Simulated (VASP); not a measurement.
The system is PbAu2.

```xyz
6
Lattice="0.0000 3.9635 3.9635 3.9635 0.0000 3.9635 3.9635 3.9635 0.0000" Properties=species:S:1:pos:R:3 pbc="T T T"
Pb    5.9452    5.9452    5.9452
Pb    3.9635    3.9635    3.9635
Au    2.9726    0.9909    2.9726
Au    2.9726    2.9726    0.9909
Au    0.9909    2.9726    2.9726
Au    0.9909    0.9909    0.9909
```

- Program: VASP 6.6.1
- Task: relaxation of cell and atoms
- Functional: rev-vdW-DF2
- Potentials or basis: VASP PAW PBE potentials, release 64 (Pb_d, Au)
- Cutoff: 600 eV
- k mesh: 6 × 6 × 6
- Occupations: fermi-dirac, width 0.05 eV
- Spin: no spin polarisation

At the start: pressure 4.5 GPa; volume 20.75 Å³/atom.

Task: Where does the relaxation end?

Result: Over 3 steps the energy falls by 12.2 meV/atom and the volume is 21.66 Å³/atom (+4.4 %); space group Fd-3m (No. 227, to 0.05 Å).

Step by step:
```tsv
step	energy change (eV)	largest force (eV/Å)	pressure (GPa)	volume (Å³)
1	0.0000	0.0000	4.55	124.53
2	-0.0098	0.0000	-3.53	135.45
3	-0.0733	0.0000	-0.02	129.97
```

Final structure:
```xyz
6
Lattice="0.0000 4.0204 4.0204 4.0204 0.0000 4.0204 4.0204 4.0204 0.0000" Properties=species:S:1:pos:R:3 pbc="T T T"
Pb    6.0306    6.0306    6.0306
Pb    4.0204    4.0204    4.0204
Au    3.0153    1.0051    3.0153
Au    3.0153    3.0153    1.0051
Au    1.0051    3.0153    3.0153
Au    1.0051    1.0051    1.0051
```

Caveat: the PAW data sets were made with another functional, which shifts forces and pressure a little.

Cost: the rev-vdW-DF2 cell relaxation behind this (6 atoms in its input) took 14 min on one MPI rank of Intel Xeon Platinum 8488C (Sapphire Rapids). Launch command: `mpirun -np 1 vasp_std > vasp.out`. The host was shared with other jobs, which can slow a run.
